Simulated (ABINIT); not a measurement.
Runs of ABINIT 10.8.3 (patched build) on MgAu. Symmetry: Pm-3m, No. 221, cubic system. The conventional cell has a = 3.259 Å, b = 3.259 Å, c = 3.259 Å, α = 90.00°, β = 90.00°, γ = 90.00°. Au (site symmetry m-3m) is surrounded by 8 Mg at 2.82 Å. Mg (site symmetry m-3m) has 8 Au at 2.82 Å as nearest neighbours. 

| task | level | potentials or basis | cell | k mesh | cutoff (eV) | smearing | cutoff smearing ecutsm (Ha) | stop of the response cycle (tolvrs) | acoustic sum rule (asr) | cell freedom (optcell) | optimiser (ionmov) | gap on the mesh (eV) | pressure (GPa) |
| --- | --- | --- | --- | --- | --- | --- | --- | --- | --- | --- | --- | --- | --- |
| phonons | PBEsol | PseudoDojo NC SR PBEsol v0.4.1 standard | cell relaxed at zero pressure by an earlier run | 10 × 10 × 10 | 1143 | cold (ABINIT) 0.1 eV | 0.5 | 1e-10 | 1 | - | - | none | (a) |
| relaxation of cell and atoms | PBEsol | PseudoDojo NC SR PBEsol v0.4.1 standard | relaxed | 6 × 6 × 6 | 1143 | fermi-dirac 0.05 eV | 0.5 | - | - | 2 | 2 | none | 0.0 |
| phonons | LDA | PseudoDojo NC SR LDA v0.4.1 standard | as given | 10 × 10 × 10 | 1088 | methfessel-paxton 0.136 eV | - | 1e-08 | 1 | - | - | none | -3.6 |
| single point | PBEsol | PseudoDojo NC SR PBEsol v0.4.1 standard | cell relaxed | 6 × 6 × 6 | 1143 | fermi-dirac 0.05 eV | - | - | - | - | - | none | 0.0 |
| single point | LDA | PseudoDojo NC SR LDA v0.4.1 standard | as given | 6 × 6 × 6 | 1088 | fermi-dirac 0.05 eV | - | - | - | - | - | none | -3.2 |

Alike in all rows: no spin polarisation.

Task: Fill in the values left out.

Result: (a) -0.5.

Caveats: the cell is more than 3 GPa from zero pressure, which shifts response properties (some runs).

A k mesh can miss the band edges, and the runs leave out spin-orbit coupling on Au.

A gap of «none» marks a metal or a gap under the smearing width.

Wall-clock times: PBEsol single point (2 atoms), 7.7 s on 4 MPI ranks; LDA single point (2 atoms), 26 s on one thread; PBEsol cell relaxation (2 atoms), 27 s on 4 MPI ranks; PBEsol phonon run, 2.2 min on 4 MPI ranks; LDA phonon run, 7.5 min on one thread. They ran on Arm Neoverse V1 or Arm Neoverse V2. Each time covers all that its run computed. The hosts were shared with other jobs.
